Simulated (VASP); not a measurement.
A run of VASP 6.6.1 is set up as follows.

Contents of INCAR:

```
PREC     = Accurate       # precision mode
ENCUT    = 520            # plane-wave cutoff, eV
EDIFF    = 1E-7           # SCF threshold, eV
ISMEAR   = -1             # smearing method
SIGMA    = 0.05           # smearing width, eV
LREAL    = False          # projectors in reciprocal space
LASPH    = True           # aspherical terms in the spheres
NELM     = 60             # most SCF steps
ALGO     = Normal         # electronic algorithm
ISIF     = 2              # what is computed and relaxed
LWAVE    = False          # write WAVECAR
LCHARG   = False          # write CHGCAR
GGA      = PE             # functional
NBANDS   = 19             # bands
```

Contents of KPOINTS:

```
regular mesh
0
Gamma
  9 9 9
```

Contents of POSCAR:

```
NaHF2
1.0
    1.7370000000      1.0028574176      4.5833333333
   -1.7370000000      1.0028574176      4.5833333333
    0.0000000000     -2.0057148352      4.5833333333
Na F H
1 2 1
Direct
    0.0000000000      0.0000000000      0.0000000000
    0.5824000000      0.5824000000      0.5824000000
    0.4176000000      0.4176000000      0.4176000000
    0.5000000000      0.5000000000      0.5000000000
```

Potentials or basis: VASP PAW PBE potentials, release 64 (Na_pv, F, H).

Run with:

```sh
$ cat potpaw_PBE.64/Na_pv/POTCAR potpaw_PBE.64/F/POTCAR potpaw_PBE.64/H/POTCAR > POTCAR
$ mpirun -np 1 vasp_std > vasp.out
```

Task: Predict the pressure.

Result: 1.9 GPa.

Task: Estimate the largest force.

Result: 0.361 eV/Å.

Task: Predict the band gap on the k mesh.

Result: 6.95 eV, indirect (least direct gap 7.10 eV).

Forces in eV/Å, atoms in the order of the input:
```
Na   0.000  0.000  0.000
F    0.000  0.000  0.361
F    0.000  0.000 -0.361
H    0.000  0.000  0.000
```

Caveat: an odd mesh through Γ misses points on the zone boundary, where band edges often lie.

The PBE single point behind this (4 atoms in its input) took 1.9 min (wall time) on one MPI rank of Intel Xeon Platinum 8488C (Sapphire Rapids). The host was shared with other jobs, which can slow a run.
